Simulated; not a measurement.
CrN:

```
CELL_PARAMETERS angstrom
0.00000 2.19986 2.19986
2.19986 0.00000 2.19986
2.19986 2.19986 0.00000
ATOMIC_POSITIONS crystal
Cr 0.75000 0.75000 0.75000
N 0.00000 0.00000 0.00000
```

The cell comes from a database or a generator and needn't be the stable form of this composition.

Base run:

- Program: an electronic-structure code
- Functional: LDA
- Potentials or basis: built-in PAW
- Cutoff: 420 eV (not typed: the program's choice for these potentials)
- k mesh: 10 × 10 × 10
- Occupations: fermi-dirac, width 0.05 eV
- Spin: collinear spin, ferromagnetic start
- Starting moments: [3.0, 0.0] μB
- Hubbard terms: Cr d U = 4 eV

Its results: band gap on the k mesh none (metal or under the smearing width); pressure 10.8 GPa; net moment 2.95 μB per cell; site moments Cr +2.47; N -0.30 μB.

Problem. After a change of settings the same cell gave: band gap on the k mesh none (metal or under the smearing width); pressure 25.1 GPa; net moment 3.00 μB per cell; site moments Cr +2.74; N -0.57 μB. Which change was it?
A. hubbard terms from Cr d U = 4 eV to Cr d U = 3 eV
B. hubbard terms from Cr d U = 4 eV to none; hubbard projectors from ortho-atomic (the default) to none
C. hubbard terms from Cr d U = 4 eV to Cr d U = 8 eV

Solution. C.

Caveats: the magnetic or orbital state may not be the lowest; a cell with one magnetic atom can't hold antiferromagnetic order, which such compounds often take; the PAW data sets come from PBE, with cores solved anew for the run's functional, which leaves a small shift of forces and pressure; the density of states is complete only up to the lowest level of the last band computed.

Runs at the PBE level aren't shown here.

Run times: 8 timed runs behind this (inputs of 2 atoms) needed 5.5 to 20 s of wall time each (median 6.6 s), on 2 threads of Arm Neoverse V2. Launch command: `dft run input.yaml --threads 2 --pin off --max-ram 5632MiB --backend cpu --events-out ev --progress --plain --runs-dir out`. The hosts were shared, and the program was a development build.
